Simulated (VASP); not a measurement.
Wanted: the native input for a VASP 6.6.1 run.

```yaml
Task: relaxation of cell and atoms
Functional: LDA
Potentials_or_basis: VASP PAW LDA potentials, release 64 (S, W_sv)
Cutoff: 600 eV
k_mesh: 12 × 12 × 1
Occupations: gaussian, width 0.03 eV
Spin: no spin polarisation
Further_INCAR_settings: ALGO = Normal; EDIFF = 1e-07; IBRION = 2; EDIFFG = -0.005; NSW = 90; ISIF = 3
```

The structure of WS2 lies in POSCAR:

```
WS2                                     
1.0
    3.1279805804      0.0000000000      0.0000000000
   -1.5639902902      2.7089106413      0.0000000000
    0.0000000000      0.0000000000     21.1250000000
  S               W             
     2     1
Direct
     0.3333333300000021    0.6666666699999979    0.4260759347359003
     0.3333333300000021    0.6666666699999979    0.5739240652640997
     0.6666666699999979    0.3333333300000021    0.5000000000000000
```

These files were run (other wordings do the same):

INCAR

```
PREC = Accurate
ENCUT = 600
EDIFF = 1E-7
ISMEAR = 0
SIGMA = 0.03
LREAL = F
LASPH = T
NELM = 80
ALGO = Normal
ISIF = 3
LWAVE = F
LCHARG = F
GGA = CA
IBRION = 2
NSW = 90
EDIFFG = -0.005
LATTICE_CONSTRAINTS = .TRUE. .TRUE. .FALSE.
KPAR = 4
```

KPOINTS

```
regular mesh
0
Gamma
  12 12 1
```

Potentials or basis: VASP PAW LDA potentials, release 64 (S, W_sv).

Launch:

```sh
$ cat potpaw_LDA.64/S/POTCAR potpaw_LDA.64/W_sv/POTCAR > POTCAR
$ mpirun -np 4 vasp_std > vasp.out
```

Results of the run:

```
Relaxed volume                         : 59.68 Å³/atom
Relaxed cell                           : a = 3.128 Å, b = 3.128 Å, c = 21.125 Å, α = 90.00°, β = 90.00°, γ = 120.00°
Space group after relaxing (to 0.05 Å) : P-6m2 (No. 187)
Energy gained by relaxing              : 0.0 meV/atom
Ionic steps                            : 3
Band gap on the k mesh                 : 1.99 eV, direct
```

Caveat: spin-orbit coupling is left out, which moves the levels of the heavy elements.

Wall time 35 s on 4 MPI ranks on Intel(R) Xeon(R) 6975P-C (Granite Rapids), on a shared host, peak memory 0.32 GiB a rank.
